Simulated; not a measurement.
Crystal: TaS2.

```xyz
3
Lattice="3.3500 0.0000 0.0000 -1.6750 2.9012 0.0000 0.0000 0.0000 5.8600" Properties=species:S:1:pos:R:3 pbc="T T T"
Ta    0.0000    0.0000    0.0000
S     1.6750    0.9671    4.3950
S     0.0000    1.9341    1.4650
```

| Quantity | Value |
| --- | --- |
| Program | unnamed code |
| Task | relaxation of cell and atoms |
| Functional | RPBE-LYP |
| Potentials or basis | all-electron LAPW, scalar-relativistic |
| Basis error allowed | 0.001 eV/atom |
| k mesh | 9 × 9 × 5 |
| Occupations | cold, width 0.025 eV |
| Spin | collinear spin, random start |
| Starting moments | [-0.28, 0.0, 0.0] μB |

At the start: volume 18.98 Å³/atom.

Where does the relaxation end?

Over 11 steps the energy falls by 173.5 meV/atom and the volume is 27.08 Å³/atom (+42.6 %); space group P-3m1 (No. 164, to 0.05 Å); moment 0.00 μB per cell.

The path:
| step | energy change (eV) | largest force (eV/Å) | volume (Å³) |
| --- | --- | --- | --- |
| 1 | 0.0000 | 1.6005 | 56.95 |
| 2 | -0.4086 | 0.3541 | 65.10 |
| 3 | -0.4608 | 0.2836 | 69.32 |
| 4 | -0.4923 | 0.1399 | 71.01 |
| 5 | -0.5097 | 0.0299 | 73.48 |
| 6 | -0.5166 | 0.0430 | 76.12 |
| 7 | -0.5197 | 0.0019 | 78.68 |
| 8 | -0.5203 | 0.0398 | 80.26 |
| 9 | -0.5205 | 0.0145 | 81.29 |
| 10 | -0.5205 | 0.0009 | 81.24 |
| 11 | -0.5206 | 0.0009 | 81.24 |

Final structure:
```yaml
crystal:
  lattice:
    - [3.49558, 0.00000, 0.00000]
    - [-1.74779, 3.02726, 0.00000]
    - [0.00000, 0.00000, 7.67672]
  atoms:
    - { symbol: Ta, position: [0.00000, 0.00000, 0.00000] }
    - { symbol: S, position: [0.66667, 0.33333, 0.80174] }
    - { symbol: S, position: [0.33333, 0.66667, 0.19826] }
```

Caveat: the volume moved by over 15 %; the starting moments weren't kept.

Run time: the RPBE-LYP cell relaxation behind this (3 atoms in its input) took 3.7 min of wall time on 2 threads of Intel Xeon Platinum 8488C (Sapphire Rapids), with a peak memory of 0.77 GiB. Launch command: `dft run input.yaml --threads 2 --pin off --max-ram 6144MiB --backend cpu --events-out ev --progress --plain --runs-dir out`. The host was shared, so the time is rough. The program was a development build.
